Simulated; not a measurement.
The system is LaS.

```xyz
8
Lattice="2.8833 -2.8861 0.0000 2.8833 2.8861 0.0000 0.0000 0.0000 18.0156" Properties=species:S:1:pos:R:3 pbc="T T T"
La    2.8833    1.0134    5.7907
La    2.8833   -1.0134   12.2250
La    2.8833    1.8727   14.7985
La    2.8833   -1.8727    3.2172
S     2.8833   -1.8732    6.1453
S     2.8833    1.8732   11.8703
S     2.8833   -1.0129   15.1531
S     2.8833    1.0129    2.8625
```

The cell comes from a database or a generator and needn't be the stable form of this composition.

| Property | Result |
| --- | --- |
| Program | unnamed code |
| Task | single point |
| Functional | PBE |
| Potentials or basis | built-in PAW |
| Cutoff | 420 eV (not typed: the program's choice for these potentials) |
| k mesh | 7 × 7 × 2 |
| Occupations | fermi-dirac, width 0.05 eV |
| Spin | no spin polarisation |

On this cell: pressure 0.0 GPa; largest force 0.006 eV/Å; band gap on the k mesh none (metal or under the smearing width).

The same run follows on a disturbed copy (atoms moved at random, drawn with an rms of 0.05 Å):

```
La S
1.0
     2.88331   -2.88610    0.00000
     2.88331    2.88610    0.00000
     0.00000    0.00000   18.01562
La S
4 4
Direct
  0.32458 0.67598 0.32241
  0.66657 0.32730 0.67874
  0.17761 0.82697 0.82292
  0.83070 0.16884 0.18041
  0.82479 0.17302 0.34458
  0.16853 0.82134 0.66119
  0.68010 0.31982 0.84060
  0.32467 0.67735 0.16197
```

Problem. What does the disturbed cell give?

Solution. The energy (extrapolated to zero smearing) moves by +2.8 meV/atom; pressure 0.1 GPa; largest force 0.305 eV/Å; band gap on the k mesh none (metal or under the smearing width).

Forces in eV/Å, atoms in the order of the input:
```
La  -0.043 -0.072  0.218
La  -0.036 -0.184  0.044
La  -0.117 -0.135 -0.044
La   0.040  0.283  0.107
S    0.043  0.036 -0.156
S    0.080  0.128 -0.091
S    0.072  0.177  0.090
S   -0.040 -0.233 -0.168
```

Stress tensor (GPa, compression positive):
```
 0.19 -0.01 -0.05
-0.01  0.11  0.06
-0.05  0.06  0.03
```

Timing: of two timed runs behind this (PBE single point; inputs of 8 atoms), the shorter needed 6.7 s of wall time and the longer 22 s, on 4 threads of Arm Neoverse V2. Launch command: `dft run input.yaml --threads 4 --pin off --max-ram 10240MiB --backend cpu --events-out ev --progress --plain --runs-dir out`. The hosts were shared, and the program was a development build.
